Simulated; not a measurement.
CaGaSiH: levels along high-symmetry lines

```
Ca Ga Si H
1.0
     4.09110    0.00000    0.00000
    -2.04555    3.54300    0.00000
     0.00000    0.00000    4.76280
Ca Ga Si H
1 1 1 1
Direct
  0.33333 0.66667 0.00000
  0.00000 0.00000 0.55680
  0.66667 0.33333 0.43370
  0.00000 0.00000 0.92500
```

Atom numbers follow the list: Ca1, Ga2, Si3, H4.

The cell is COD entry 4124017, as deposited and not checked against the literature; nothing was relaxed.

These are results of an electronic-structure code, DFT, PBE, all-electron LAPW, scalar-relativistic, not measurements.

Numerical set-up: a Γ-centred 7×7×5 k mesh, Fermi–Dirac smearing of 0.03 eV, basis error target 0.5 meV/atom, no spin polarisation.

Points in fractions of the reciprocal vectors of this cell: Γ (0, 0, 0), M (0.5, 0, 0), K (0.333, 0.333, 0), A (0, 0, 0.5), L (0.5, 0, 0.5), H (0.333, 0.333, 0.5). The path joins them by straight lines in the order Γ–M–K–Γ–A–L–H–A–L; legs that retrace an earlier one aren't tabulated. Energies are in eV from the top of the valence band.

Q: Metal or insulator at this level of theory?

A: An insulator or semiconductor: gap 0.27 eV, indirect from A (0, 0, 0.5) to M (0.5, 0, 0) (so small a gap may close at points that the mesh and path miss).

Q: Tabulate bands 24 to 29, counted from the lowest band of the run, along the path.

A: 
```tsv
k (1/Å)	point	band 24	band 25	band 26	band 27	band 28	band 29
0.00	Γ	-2.25	-0.80	-0.80	1.08	2.90	2.90
0.22		-2.18	-1.78	-1.03	1.63	2.49	2.86
0.44		-2.98	-1.78	-1.49	0.91	2.51	2.75
0.67		-3.39	-1.86	-1.34	0.49	1.70	2.44
0.89	M	-3.47	-2.00	-1.06	0.27	1.43	2.38
1.01		-3.51	-2.37	-1.05	0.58	1.49	2.32
1.14		-3.73	-2.85	-1.01	0.70	1.81	2.77
1.27		-4.12	-2.99	-0.96	0.55	2.06	3.33
1.40	K	-4.30	-3.00	-0.94	0.47	2.18	3.30
1.65		-3.74	-2.99	-1.14	0.91	1.91	3.09
1.91		-2.99	-2.37	-1.63	1.86	1.96	2.35
2.17		-2.19	-1.90	-1.20	1.99	2.10	2.86
2.42	Γ	-2.25	-0.80	-0.80	1.08	2.90	2.90
2.59		-1.82	-0.74	-0.74	1.18	2.44	2.44
2.75		-1.03	-0.57	-0.57	1.42	1.93	1.93
2.92		-0.36	-0.36	-0.33	1.55	1.57	1.57
3.08	A	-0.26	-0.26	0.00	1.42	1.42	1.47
3.30		-1.77	-0.79	-0.49	1.48	1.97	2.29
3.53		-3.62	-1.53	-1.30	1.36	2.53	2.65
3.75		-4.83	-2.02	-1.94	1.21	2.67	3.42
3.97	L	-4.98	-2.19	-2.19	1.15	2.56	3.62
4.10		-4.96	-2.53	-2.13	1.58	2.45	3.64
4.22		-4.89	-3.11	-2.05	2.10	2.50	3.68
4.35		-4.82	-3.57	-1.97	1.75	3.26	3.69
4.48	H	-4.79	-3.74	-1.93	1.59	3.56	3.61
4.74		-4.80	-3.28	-1.90	2.11	2.98	3.48
4.99		-3.94	-2.29	-1.40	2.12	2.59	2.98
5.25		-2.02	-1.07	-0.54	1.60	2.07	2.48
5.50	A	-0.26	-0.26	0.00	1.42	1.42	1.47
```

Run time: the run behind this (4 atoms in its input) needed 30 s (wall time) on one thread (processor not recorded). The program was a development build.
